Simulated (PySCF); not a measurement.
# C3H4N2: fields and orbitals

Aim: take C3H4N2 and treat its π system by CASSCF and NEVPT2, see where an electron leaves and enters and analyse its density (charges, bond critical points, surface potential).

Computed with PySCF 2.14.0. Level: levels as typed in each script, gas phase, geometry from GFN2-xTB.

### Step 1. Where the work starts

9 atoms, charge 0, spin multiplicity 1.

Bond lengths: C1–C2 1.403 Å, C1–C5 1.374 Å, C1–H6 1.070 Å, C2–N3 1.317 Å, C2–H7 1.072 Å, N3–N4 1.329 Å, N4–C5 1.349 Å, N4–H8 1.008 Å, C5–H9 1.071 Å. Angles: C2–C1–C5 104.5°, C2–C1–H6 127.7°, C5–C1–H6 127.8°, C1–C2–N3 111.1°, C1–C2–H7 128.5°, N3–C2–H7 120.4°, C2–N3–N4 105.6°, N3–N4–C5 112.3°, N3–N4–H8 119.8°, C5–N4–H8 127.8°, C1–C5–N4 106.4°, C1–C5–H9 131.5°, N4–C5–H9 122.1°.

As a file:

| atom | x (Å) | y (Å) | z (Å) |
| --- | --- | --- | --- |
| C1 | 0.7221 | 0.9466 | 0.0000 |
| C2 | 1.0839 | -0.4094 | 0.0000 |
| N3 | 0.0184 | -1.1840 | 0.0000 |
| N4 | -1.0238 | -0.3595 | 0.0000 |
| C5 | -0.6517 | 0.9369 | 0.0000 |
| H6 | 1.3718 | 1.7969 | 0.0000 |
| H7 | 2.0660 | -0.8380 | 0.0000 |
| H8 | -1.9591 | -0.7341 | 0.0000 |
| H9 | -1.3668 | 1.7344 | 0.0000 |

### Step 2. The π active space (def2-svpd)

input.py

```python
import numpy as np
from pyscf import gto, scf, dft, mcscf, mrpt
from pyscf.mcscf import avas

def solve(mol, dm0=None, hcore=None):
    mf = scf.ROHF(mol) if mol.spin else scf.RHF(mol)
    mf = mf.density_fit(auxbasis='def2-universal-jkfit')
    mf.conv_tol, mf.max_cycle = 1e-8, 80
    if hcore is not None:
        mf.get_hcore = lambda *args: hcore
    mf.kernel(dm0)
    if not mf.converged:
        mf = mf.newton().run(mf.mo_coeff, mf.mo_occ, max_cycle=30)
    assert mf.converged, 'SCF not converged'
    return mf

mol = gto.M(atom='''
C      0.72207     0.94657     0.00000
C      1.08394    -0.40937     0.00000
N      0.01842    -1.18395     0.00000
N     -1.02381    -0.35949     0.00000
C     -0.65170     0.93694     0.00000
H      1.37184     1.79692     0.00000
H      2.06599    -0.83797     0.00000
H     -1.95915    -0.73409     0.00000
H     -1.36685     1.73438     0.00000
''', basis='def2-svpd', charge=0, spin=0, verbose=4)
mf = solve(mol)
ncas, nel, orbs = avas.avas(mf, ['C 2pz', 'N 2pz'], threshold=0.5, openshell_option=3)
print('active space', nel, ncas)
assert 2 <= ncas <= 10, 'active space too large or empty'
mc = mcscf.CASSCF(mf, ncas, nel)
mc.natorb, mc.max_cycle_macro = True, 60
mc.fix_spin_(ss=mol.spin / 2 * (mol.spin / 2 + 1))
mc.kernel(orbs)
occ = mc.mo_occ[mc.ncore:mc.ncore + ncas]
print('natural occupations', occ.round(4))
e2 = mrpt.NEVPT(mc).kernel()
out = dict(c=mc.mo_coeff[:, mc.ncore:mc.ncore + ncas], occ=occ, e=mc.e_tot, e2=e2, ehf=mf.e_tot, ok=mc.converged, nel=nel, w0=abs(mc.ci).max() ** 2, dm=mc.make_rdm1())
# the other spin state at the same geometry
other = mol.copy().set(spin=2).build()
mo = scf.ROHF(other).density_fit(auxbasis='def2-universal-jkfit').run()
na = (nel + other.spin) // 2
m2 = mcscf.CASSCF(mo, ncas, (na, nel - na))
m2.natorb = True
m2.fix_spin_(ss=other.spin / 2 * (other.spin / 2 + 1))
m2.kernel(mc.mo_coeff)
e2o = mrpt.NEVPT(m2).kernel()
print('other state above this one / eV: CASSCF', (m2.e_tot - mc.e_tot) * 27.211386, 'NEVPT2', (m2.e_tot + e2o - mc.e_tot - e2) * 27.211386)
np.savez('result.npz', eo=m2.e_tot, e2o=e2o, oko=m2.converged, occo=m2.mo_occ[mc.ncore:mc.ncore + ncas], co=m2.mo_coeff[:, mc.ncore:mc.ncore + ncas], **out)
```

The run is started by

```bash
OMP_NUM_THREADS=1 python input.py
```

### Step 4. Removing and adding an electron (B3LYP/def2-svpd)

input.py

```python
import numpy as np
from pyscf import gto, scf, dft
from pyscf.scf import atom_ks, atom_hf
from scipy.linalg import block_diag

def solve(mol, dm0=None, hcore=None):
    mf = (dft.UKS if mol.spin else dft.RKS)(mol, xc='b3lyp')
    mf.grids.level = 3
    mf = mf.density_fit(auxbasis='def2-universal-jkfit')
    mf.conv_tol, mf.max_cycle = 1e-8, 80
    if hcore is not None:
        mf.get_hcore = lambda *args: hcore
    mf.kernel(dm0)
    if not mf.converged:
        mf = mf.newton().run(mf.mo_coeff, mf.mo_occ, max_cycle=30)
    assert mf.converged, 'SCF not converged'
    return mf

mol = gto.M(atom='''
C      0.72207     0.94657     0.00000
C      1.08394    -0.40937     0.00000
N      0.01842    -1.18395     0.00000
N     -1.02381    -0.35949     0.00000
C     -0.65170     0.93694     0.00000
H      1.37184     1.79692     0.00000
H      2.06599    -0.83797     0.00000
H     -1.95915    -0.73409     0.00000
H     -1.36685     1.73438     0.00000
''', basis='def2-svpd', charge=0, spin=0, verbose=4)
mf = solve(mol)
out = dict(e0=mf.e_tot, dm0=mf.make_rdm1(), c=mf.mo_coeff, occ=mf.mo_occ, eps=mf.mo_energy)
for name, dq, spin in [('cation', 1, 1), ('anion', -1, 1)]:
    ion = mol.copy().set(charge=mol.charge + dq, spin=spin).build()
    mi = solve(ion)
    if spin and dq > 0 and mol.nao < 130:
        c, _, stable, _ = mi.stability(return_status=True)
        if not stable:
            mi = solve(ion, mi.make_rdm1(c, mi.mo_occ))
    print(name, 'vertical energy change / eV', (mi.e_tot - mf.e_tot) * 27.211386)
    out.update({'e_' + name: mi.e_tot, 'dm_' + name: mi.make_rdm1(), 's2_' + name: mi.spin_square()[0], 'eps_' + name: mi.mo_energy, 'occ_' + name: mi.mo_occ})
# spherically averaged free atoms, for the promolecule
atm = atom_ks.get_atm_nrks(mol, xc='b3lyp')
pro = block_diag(*[(atm[a[0]][2] * atm[a[0]][3]) @ atm[a[0]][2].T for a in mol._atom])
np.savez('result.npz', pro=pro, **out)
```

### Step 6. Density, bond paths and surface potential (PBE0/def2-tzvp)

input.py

```python
import numpy as np
from pyscf import gto, scf, dft
from pyscf.scf import atom_ks, atom_hf
from scipy.linalg import block_diag

def solve(mol, dm0=None, hcore=None):
    mf = (dft.UKS if mol.spin else dft.RKS)(mol, xc='pbe0')
    mf.grids.level = 3
    mf = mf.density_fit(auxbasis='def2-universal-jkfit')
    mf.conv_tol, mf.max_cycle = 1e-8, 80
    if hcore is not None:
        mf.get_hcore = lambda *args: hcore
    mf.kernel(dm0)
    if not mf.converged:
        mf = mf.newton().run(mf.mo_coeff, mf.mo_occ, max_cycle=30)
    assert mf.converged, 'SCF not converged'
    return mf

mol = gto.M(atom='''
C      0.72207     0.94657     0.00000
C      1.08394    -0.40937     0.00000
N      0.01842    -1.18395     0.00000
N     -1.02381    -0.35949     0.00000
C     -0.65170     0.93694     0.00000
H      1.37184     1.79692     0.00000
H      2.06599    -0.83797     0.00000
H     -1.95915    -0.73409     0.00000
H     -1.36685     1.73438     0.00000
''', basis='def2-tzvp', charge=0, spin=0, verbose=4)
mf = solve(mol)
mf.analyze()
# spherically averaged free atoms, for the promolecule
atm = atom_ks.get_atm_nrks(mol, xc='pbe0')
pro = block_diag(*[(atm[a[0]][2] * atm[a[0]][3]) @ atm[a[0]][2].T for a in mol._atom])
np.savez('result.npz', e=mf.e_tot, c=mf.mo_coeff, occ=mf.mo_occ, eps=mf.mo_energy, pro=pro, dip=mf.dip_moment(verbose=0), s2=mf.spin_square()[0])
```

(Steps that only read results are left out.)

Before running it: what results should come out? Wanted: triplet less singlet, CASSCF and NEVPT2; weight of the leading determinant; vertical ionisation energy; dipole moment; HOMO, LUMO.

The runs gave:

| quantity | value |
| --- | --- |
| triplet less singlet, CASSCF and NEVPT2 (def2-svpd) | +4.57 and +5.29 eV |
| weight of the leading determinant | 0.93 |
| vertical ionisation energy (B3LYP/def2-svpd) | 9.53 eV |
| dipole moment (PBE0/def2-tzvp) | 2.27 D |
| HOMO, LUMO (PBE0/def2-tzvp) | -7.20, 0.52 eV |

In words: The ionisation energy from two SCF runs, 9.53 eV, lies 2.5 eV above −ε(HOMO) = 7.05 eV of the same level, B3LYP/def2-svpd, since self-interaction lifts this functional's HOMO. At PBE0/def2-tzvp: The highest Hirshfeld charge is on H8 (+0.17 e), the lowest on N3 (−0.16 e). Against the measured dipole moment of C3H4N2, 2.214 D (NIST CCCBDB Release 22 (SRD 101), experimental dipoles), the calculated 2.27 D is off by +0.05 D. The geometry is from GFN2-xTB, and vibration is left out. All values hold at the given geometry, in the gas phase.

**Sources of the measured values.**

NIST CCCBDB Release 22 (SRD 101), experimental dipoles reports, for the gas of C3H4N2: dipole moment 2.214 D.

Time and hardware: 3 timed runs behind this (inputs of 9 atoms) needed 21 to 79 s of wall time each, on one thread of Arm Neoverse V1. The hosts were shared with other jobs, which can slow a run.
